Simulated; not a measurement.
## TiRh: do energies and stresses tell the same story?

Computed with an electronic-structure code, DFT r2SCAN, scalar-relativistic, plane waves, PAW.

Cutoff 500 eV; k points 14×14×12 on the computed 2-atom cell (Γ-centred); Gaussian smearing, width 0.10 eV; no spin polarisation.

Relaxed cell: P4/mmm, a = 2.949 Å, b = 2.949 Å, c = 3.384 Å, α = 90.00°, β = 90.00°, γ = 90.00°, 2 atoms in the primitive cell. Whether it is the stable form of this composition wasn't checked.

Energies at zero smearing and pressures from the stress tensor, at volumes with shape and atoms relaxed:
```
V (Å³/atom) E − E(first) (meV/atom) P (GPa)
     12.949                     0.00    34.50
     13.391                   -79.58    23.69
     13.832                  -131.68    14.49
     14.274                  -160.36     6.66
     14.715                  -169.13     0.00
     15.157                  -160.96    -5.68
     15.598                  -138.37   -10.51
     16.187                   -89.52   -15.84
```

Task: Check P = −dE/dV between neighbouring volumes, and get the bulk modulus from the pressures alone.

Result: With 1 eV/Å³ = 160.2 GPa:
```
middle V (Å³/atom)  −ΔE/ΔV (GPa) mean P (GPa)
            13.170        28.883        29.093
            13.612        18.908        19.089
            14.053        10.410        10.576
            14.494         3.181         3.329
            14.936        -2.966        -2.842
            15.377        -8.195        -8.096
            15.892       -13.298       -13.175
```

The two differ by 0.21 GPa at most. The mean of two end pressures misses the average over a step by about ΔV² P″/12, up to 0.14 GPa here; with that taken off 0.07 GPa remains. The stress is the derivative of the free energy, not of the energy at zero smearing, and with free energies 0.01 GPa remains. Around V = 14.715 Å³/atom, the two neighbours give B = −V ΔP/ΔV = 14.715 × 12.34 / 0.883 = 205.7 GPa, against B0 = 204.5 GPa from the Birch–Murnaghan fit of the energies.

Wall times with 2 atoms in the input, where recorded: r2SCAN fixed-volume relaxation (7 runs), 27 to 49 s each; r2SCAN single point, 48 s; r2SCAN cell relaxation, 97 s. They ran on one thread of Arm Neoverse V2. Launch command: `dft run input.yaml --threads 1 --pin off --max-ram 2560MiB --backend cpu --events-out ev --progress --plain --runs-dir out`. The times give a sense of scale, and aren't a controlled comparison. The hosts were shared with other jobs. The program was a development build.
